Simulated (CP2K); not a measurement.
Crystal: CuO.

```xyz
4
Lattice="2.9933 0.0000 0.0000 1.4966 2.5922 0.0000 1.4966 0.8641 4.8880" Properties=species:S:1:pos:R:3 pbc="T T T"
Cu    2.9525    1.6581    2.3854
Cu    2.9525    3.3863    4.8294
O     4.5307    2.6623    3.7246
O     1.5374    0.9341    1.2806
```

The cell comes from a database or a generator and needn't be the stable form of this composition.

The cell isn't the ideal one: atoms moved 0.2 Å in one direction.

Program: CP2K 2026.2. Alike in all runs: task atomic charges; potentials or basis POTENTIAL_UZH Cu GTH-PBE-q11, O GTH-PBE-q6; TZVP-MOLOPT-PBE-GTH basis; no spin polarisation; cell atoms moved 0.2 Å in one direction; k mesh 10 × 10 × 6; smearing fermi-dirac 0.05 eV.

Q: Order these runs on this cell by their pressure, lowest first.
A. level PBE
B. level rev-vdW-DF2; cutoff of the non-local correlation (Ry) 300
C. level PBEsol
D. level HLE17
E. level LDA

A: D (-12.1 GPa), E (-4.9 GPa), C (0.2 GPa), B (6.1 GPa), A (8.6 GPa).

Caveats: the basis of atomic orbitals isn't converged, which shifts pressures, moduli and gaps; the run has no spin polarisation; the potentials were made for another functional, which shifts forces and pressure (some runs); the potentials were made for a functional far from this one (some runs).

Run times: 5 timed runs behind this (inputs of 4 atoms) took 3 to 6.1 min of wall time each (median 3.3 min), on 2 MPI ranks of Arm Neoverse V1. Launch command: `OMP_NUM_THREADS=1 mpirun -n 2 cp2k.psmp -i cuo_charges.inp -o cuo_charges.out`. The hosts were shared with other jobs, which can slow a run.
